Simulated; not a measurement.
## AlGaAs2 (R3m), symmetry broken, then relaxed

Method: DFT PBEsol, scalar-relativistic, plane waves, PAW. Settings: plane waves to 420 eV, k-mesh 6×6×6 (Γ-centred), Gaussian smearing 0.05 eV. No spin polarisation. Energies are free energies at this smearing, counted from the undisturbed cell; pressure is positive in compression.

Reference structure (relaxed at this level; it needn't be the usual structure):

```
CELL_PARAMETERS angstrom
2.00427 1.15717 6.54431
-2.00427 1.15717 6.54431
0.00000 -2.31433 6.54431
ATOMIC_POSITIONS crystal
Al 0.99977 0.99977 0.99977
Ga 0.50013 0.50013 0.50013
As 0.12500 0.12500 0.12500
As 0.62509 0.62509 0.62509
```

The atoms are displaced (Å, in the unstrained cell):

| atom | ux | uy | uz |
| --- | --- | --- | --- |
| Al1 | 0.004 | 0.015 | -0.003 |
| Ga2 | -0.006 | -0.019 | 0.000 |
| As3 | -0.004 | -0.004 | -0.003 |
| As4 | 0.007 | 0.008 | 0.006 |

Cell and atoms are then relaxed.

Does the relaxation return to the undisturbed structure?

Yes (up to a choice of domain or origin): same space group and volume, and an energy 0.0 meV/atom from it. The disturbance itself cost 0.4 meV/atom. The final space group reads R3m (tolerance 0.05 Å) and the volume changes by -0.03 %.

Final structure:

```
Al Ga As
1.0
     2.00532    1.15812    6.53736
    -2.00502    1.15801    6.53729
     0.00005   -2.31449    6.53703
Al Ga As
1 1 2
Direct
  0.99986 0.99974 0.99952
  0.49996 0.50007 0.50029
  0.12487 0.12498 0.12518
  0.62530 0.62520 0.62500
```

The relaxation, step by step (energy from the first step; small jumps at an unchanged geometry come where the plane waves are selected anew for the new cell):

```csv
step,ΔE (meV/atom),largest force component (eV/Å),pressure (GPa)
1,0.0,0.130,-0.02
2,-0.4,0.032,0.00
3,-0.4,0.001,0.00
4,-0.4,0.001,0.00
```

Cost: 3 runs of about 2.7 core-minutes in all, on Oxide Virtual Turin-like Processor (Zen 5) (shared hosts).